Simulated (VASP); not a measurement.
Here is a VASP 6.6.1 calculation.

The input POSCAR:

```
GaP
1.0
    3.8318552227     -0.0000000000      0.0000000000
   -1.9159276113      3.3184839664     -0.0000000000
    0.0000000000      0.0000000000      6.3160792102
  Ga              P
     2     2
Direct
     0.6666666699999979    0.3333333300000021    0.5000455931835321
     0.3333333300000021    0.6666666699999979    0.0000455931835321
     0.6666666699999979    0.3333333300000021    0.8739544068164631
     0.3333333300000021    0.6666666699999979    0.3739544068164631
```

INCAR.step1

```
  PREC = Accurate
  ENCUT = 600
  EDIFF = 1E-8
  ISMEAR = 0
  SIGMA = 0.03
  LREAL = F
  LASPH = T
  NELM = 80
  ALGO = Fast
  ISIF = 3
  LWAVE = F
  LCHARG = F
  GGA = PS
  KPAR = 2
  IBRION = 2
  NSW = 40
  EDIFFG = -0.002
```

File INCAR.step2:

```
  PREC = Accurate
  ENCUT = 600
  EDIFF = 1E-8
  ISMEAR = 0
  SIGMA = 0.03
  LREAL = F
  LASPH = T
  NELM = 80
  ALGO = Fast
  ISIF = 2
  LWAVE = F
  LCHARG = F
  GGA = PS
  KPAR = 2
  IBRION = 6
  NFREE = 2
  POTIM = 0.015
  NSW = 1
```

KPOINTS

```
regular mesh
0
Gamma
  9 9 4
```

Potentials or basis: VASP PAW PBE potentials, release 64 (Ga_d, P).

Run with:

```sh
$ cat potpaw_PBE.64/Ga_d/POTCAR potpaw_PBE.64/P/POTCAR > POTCAR
$ cp INCAR.step1 INCAR
$ mpirun -np 2 vasp_std > vasp.out
$ cp CONTCAR POSCAR
$ cp INCAR.step2 INCAR
$ mpirun -np 2 vasp_std > vasp.out
```

Question: Estimate the highest phonon frequency at Γ, LO-TO splitting left out.

Answer: 366 cm⁻¹.

Phonon frequencies in cm⁻¹ (negative: imaginary):
```
              q point                              frequencies
(0.000, 0.000, 0.000)  0 0 0 76 76 229 348 348 354 357 357 366
```

Timing: the PBEsol phonon run behind this needed 7.8 min of wall time on 2 MPI ranks of Intel Xeon Platinum 8488C (Sapphire Rapids). The host was shared with other jobs.
